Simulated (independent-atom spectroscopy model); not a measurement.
Simulated survey. Each area is atoms × Dirac-Hartree-Slater cross section × dipole angular factor (unpolarised light) × TPP-2M mean free path, with flat transmission and tabulated elemental binding energies, so there are no chemical shifts. The TPP-2M gap parameter is set to 0, which shortens the paths if the solid is an insulator. At this photon energy non-dipole terms are ignored and TPP-2M is extrapolated. Listed are full shells bound by more than 14 eV, with kinetic energy above 150 eV and area above 1 % of the strongest (a doublet is listed only if both partners pass the cuts on binding and kinetic energy, and then whole if its stronger partner passes 1 %); Auger lines and the 2s levels of N, O and F are left out, and shallow levels are bands in real solids. Conditions: photon energy 9251.7 eV, 90° between source and analyser; density 7.278 g/cm³.

Q: Every element of the compound shows at least one peak. Which elements are present, and in what ratio?

| binding energy (eV) | relative intensity |
| --- | --- |
| 30.8 | 2.4 |
| 32.6 | 1.4 |
| 56.4 | 3.9 |
| 202.3 | 1.9 |
| 205.0 | 1.4 |
| 360.6 | 17.1 |
| 376.1 | 9.7 |
| 401.6 | 3.2 |
| 466.6 | 22.6 |
| 2371.0 | 92.7 |
| 2465.0 | 51.9 |
| 2698.0 | 100.0 |

In this model the signal per atom, relative to the largest, is 1.00 for the peak at 2698.0, 0.0267 for the peak at 401.6.

A: Nb₅N₆. Assignments: 30.8 Nb 4p3/2, 32.6 Nb 4p1/2, 56.4 Nb 4s, 202.3 Nb 3d5/2, 205.0 Nb 3d3/2, 360.6 Nb 3p3/2, 376.1 Nb 3p1/2, 401.6 N 1s, 466.6 Nb 3s, 2371.0 Nb 2p3/2, 2465.0 Nb 2p1/2, 2698.0 Nb 2s. Intensity over signal per atom gives Nb 100.0/1.00 ≈ 100, N 3.2/0.0267 ≈ 120, in the ratio 5 : 6.
